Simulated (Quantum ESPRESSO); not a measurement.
Crystal: AlIr.

```
CELL_PARAMETERS angstrom
2.99455 0.00000 0.00000
0.00000 2.99455 0.00000
0.00000 0.00000 2.99455
ATOMIC_POSITIONS crystal
Ir 0.50000 0.50000 0.50000
Al 0.00000 0.00000 0.00000
```

The cell comes from a database or a generator and needn't be the stable form of this composition.

```yaml
Program: Quantum ESPRESSO 7.5
Task: single point
Functional: PBEsol
Potentials_or_basis: GBRV 1.5 PBEsol
Cutoff: 612 eV
Density_cutoff: 4898 eV
k_mesh: 9 × 9 × 9
Occupations: fermi-dirac, width 0.05 eV
Spin: no spin polarisation
```

On this cell: pressure -1.3 GPa; largest force zero by symmetry; band gap on the k mesh none (metal or under the smearing width).

The same run follows on a disturbed copy (atoms moved at random, drawn with an rms of 0.05 Å):

```
Ir Al
1.0
     2.99455    0.00000    0.00000
     0.00000    2.99455    0.00000
     0.00000    0.00000    2.99455
Ir Al
1 1
Direct
  0.51315 0.50354 0.48606
  0.01366 0.99960 0.00045
```

Problem. What does the disturbed cell give?

Solution. The energy (extrapolated to zero smearing) moves by +3.6 meV/atom; pressure -1.2 GPa; largest force 0.323 eV/Å; band gap on the k mesh none (metal or under the smearing width).

Forces in eV/Å, atoms in the order of the input:
```
Ir   0.011 -0.086  0.311
Al  -0.011  0.086 -0.311
```

Stress tensor (GPa, compression positive):
```
-1.12  0.00  0.01
 0.00 -1.13 -0.10
 0.01 -0.10 -1.22
```

Run times: of two timed runs behind this (PBEsol single point; inputs of 2 atoms), the shorter took 9.8 s of wall time and the longer 28 s, on 2 MPI ranks of Intel Xeon Platinum 8375C (Ice Lake). Launch command of the longer: `OMP_NUM_THREADS=1 mpirun -n 2 pw.x -nk 2 -in pw.in > pw.out`. The hosts were shared, so the times are rough.
